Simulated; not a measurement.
NbTe2: the effect of functional

NbTe2:

```
CELL_PARAMETERS angstrom
3.74510 0.00000 0.00000
-1.87255 3.24335 0.00000
0.00000 0.00000 7.19561
ATOMIC_POSITIONS crystal
Te 0.33333 0.66667 0.25437
Te 0.66667 0.33333 0.74563
Nb 0.00000 0.00000 0.00000
```

Measurements of this composition are mostly on another form, of space group No. 12.

The cell isn't the ideal one: volume scaled by 1.02.

Alike in all runs:

```yaml
Program: an electronic-structure code
Task: single point
Potentials_or_basis: built-in PAW
k_mesh: 8 × 8 × 4
Occupations: fermi-dirac, width 0.05 eV
Spin: no spin polarisation
```

Problem. One run gave: pressure -4.8 GPa; largest force 0.35 eV/Å. Which functional did it use?
A. r2SCAN
B. LDA
C. PBEsol

Solution. C.

| functional | cutoff | pressure (GPa) | largest force (eV/Å) |
| --- | --- | --- | --- |
| LDA | 420 eV (not typed: the program's choice for these potentials) | -6.3 | 0.52 |
| PBEsol | 420 eV (not typed: the program's choice for these potentials) | -4.8 | 0.35 |
| r2SCAN | 500 eV (not typed: the program's choice for these potentials) | -2.1 | 0.31 |

Caveats: the PAW data sets come from PBE, with cores solved anew for the run's functional, which leaves a small shift of forces and pressure; this functional lacks dispersion, which binds the layers, so the pressure and a relaxed spacing across them are unreliable (some runs).

Wall times with 3 atoms in the input: LDA single point, 5.1 s; PBEsol single point, 5.6 s; r2SCAN single point, 6.9 s. They ran on one thread of Intel Xeon at 2.3 GHz. The times give a sense of scale, and aren't a controlled comparison. The hosts were shared, so the times are rough. The program was a development build.
